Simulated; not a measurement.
Runs of the program on Al2O3. It takes space group R-3 (No. 148, trigonal). The conventional cell has a = 4.798 Å, b = 4.798 Å, c = 13.388 Å, α = 90.00°, β = 90.00°, γ = 120.00°. Around Al (site symmetry 3) lie 6 O at 1.83 to 2.00 Å. Around Al (site symmetry -3) lie 6 O at 1.92 Å. Al (site symmetry -3) is surrounded by 6 O at 1.91 Å. O (site symmetry 1) is surrounded by 4 Al at 1.83 to 2.00 Å. Measurements of this composition are mostly on another form, of space group No. 167.

| task | level | cell | cutoff (eV) | points for each segment of the path | gap on the mesh (eV) | pressure (GPa) | relaxed volume (Å³/atom) | largest force (eV/Å) |
| --- | --- | --- | --- | --- | --- | --- | --- | --- |
| band structure | r2SCAN | as given | 500 | 10 | 6.94 | 0.8 | - | (b) |
| band structure | PBEsol | as given | 420 | 10 | (c) | 2.8 | - | 0.15 |
| relaxation of cell and atoms | LDA | relaxed | 420 | - | 6.18 | 0.0 | (a) | - |
| relaxation of cell and atoms | PBEsol | relaxed | 420 | - | 5.83 | 0.0 | 9.00 | - |
| relaxation of cell and atoms | r2SCAN | relaxed | 500 | - | 6.90 | 0.0 | 8.92 | - |

Alike in all rows: potentials or basis built-in PAW; no spin polarisation; k mesh 7 × 7 × 7; smearing fermi-dirac 0.05 eV.

Fill in the values left out.

(a) 8.74; (b) 0.04; (c) 5.96.

Caveats: the PAW data sets come from PBE, with cores solved anew for the run's functional, which leaves a small shift of forces and pressure; odd divisions of the mesh miss points on the zone boundary, where band edges often lie, so the gap on the mesh can be too wide (some runs); the plane-wave basis is chosen anew once the cell has moved, so the energies of steps on either side of that aren't comparable (some runs).

A k mesh can miss the band edges.

Runs at the PBE level aren't shown here.

Wall times with 10 atoms in the input: PBEsol band structure, 15 s; r2SCAN band structure, 24 s; LDA cell relaxation, 36 s; PBEsol cell relaxation, 44 s; r2SCAN cell relaxation, 62 s. They ran on 4 threads of Intel Xeon at 2.5 GHz (Skylake/Cascade Lake). Launch command: `dft run input.yaml --threads 4 --pin off --max-ram 11264MiB --backend cpu --events-out ev --progress --plain --runs-dir out`. This isn't a like-for-like benchmark. The hosts were shared, so the times are rough. The program was a development build.
